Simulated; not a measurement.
ThSi2:

```
Th Si
1.0
     3.98500    0.00000    0.00000
    -1.99250    3.45111    0.00000
     0.00000    0.00000    4.22000
Th Si
1 2
Direct
  0.00000 0.00000 0.00000
  0.66667 0.33333 0.50000
  0.33333 0.66667 0.50000
```

Base run:

| Item | Value |
| --- | --- |
| Program | unnamed code |
| Functional | LDA |
| Potentials or basis | built-in PAW |
| Cutoff | 420 eV (not typed: the program's choice for these potentials) |
| k mesh | 8 × 8 × 6 |
| Occupations | fermi-dirac, width 0.05 eV |
| Spin | no spin polarisation |
| Hubbard terms | Th f U = 2 eV |

Its results: band gap on the k mesh none (metal or under the smearing width); pressure 2.9 GPa.

Task: The run is repeated on the same cell with these changes: hubbard terms from Th f U = 2 eV to Th f U = 6 eV. What comes out?

Result: Band gap on the k mesh none (metal or under the smearing width); pressure 6.2 GPa.

Caveats: the magnetic or orbital state may not be the lowest; spin-orbit coupling is left out, which moves the levels of the heavy elements; U without spin polarisation on a metal has little footing; the PAW data sets come from PBE, with cores solved anew for the run's functional, which leaves a small shift of forces and pressure; the U is typed as a test and isn't derived for this compound.

Cost: of two timed runs behind this (LDA+U single point; inputs of 3 atoms), the shorter took 2.5 s of wall time and the longer 2.6 s, on 2 threads of Arm Neoverse V2. Launch command: `dft run input.yaml --threads 2 --pin off --max-ram 5632MiB --backend cpu --events-out ev --progress --plain --runs-dir out`. The hosts were shared with other jobs. The program was a development build.
